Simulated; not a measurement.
# ZrIr: what relativity and spin–orbit coupling change

```
Zr Ir
1.0
     3.31800    0.00000    0.00000
     0.00000    3.31800    0.00000
     0.00000    0.00000    3.31800
Zr Ir
1 1
Direct
  0.50000 0.50000 0.50000
  0.00000 0.00000 0.00000
```

Atom numbers follow the list: Zr1, Ir2.

The cell is COD entry 1523583, as deposited and not checked against the literature; nothing was relaxed.

Spin polarisation is left out, and whether a magnetic state lies lower isn't shown here.

One fixed cell is solved with PBE by all-electron LAPW under different relativistic treatments. Pressure is positive in compression.

Settings: a Γ-centred 10×10×10 k mesh, Fermi–Dirac smearing of 0.05 eV, basis error target 0.25 meV/atom, no spin polarisation.

| setting | P (GPa) | lowest level at Γ above −25 eV, from the valence-band top or, without a gap, the Fermi level (eV) |
| --- | --- | --- |
| scalar-relativistic | ? | -8.17 |
| non-relativistic | 8.34 | ? |
| with spin–orbit coupling | -1.89 | -8.17 |

What belongs in the row "non-relativistic", column "lowest level at Γ above −25 eV, from the valence-band top or, without a gap, the Fermi level (eV)"?

-6.45.

What belongs in the row "scalar-relativistic", column "P (GPa)"?

-2.16.

Run times: 3 timed runs behind this (inputs of 2 atoms) took 41 s to 9.6 min of wall time each, on one thread of Arm Neoverse V1 (where recorded). Launch command of the longest: `dft run input.yaml --threads 1 --pin off --max-ram 2048MiB --backend cpu --events-out ev --progress --plain --runs-dir out`. Some hosts were shared, so the times are rough. The program was a development build.
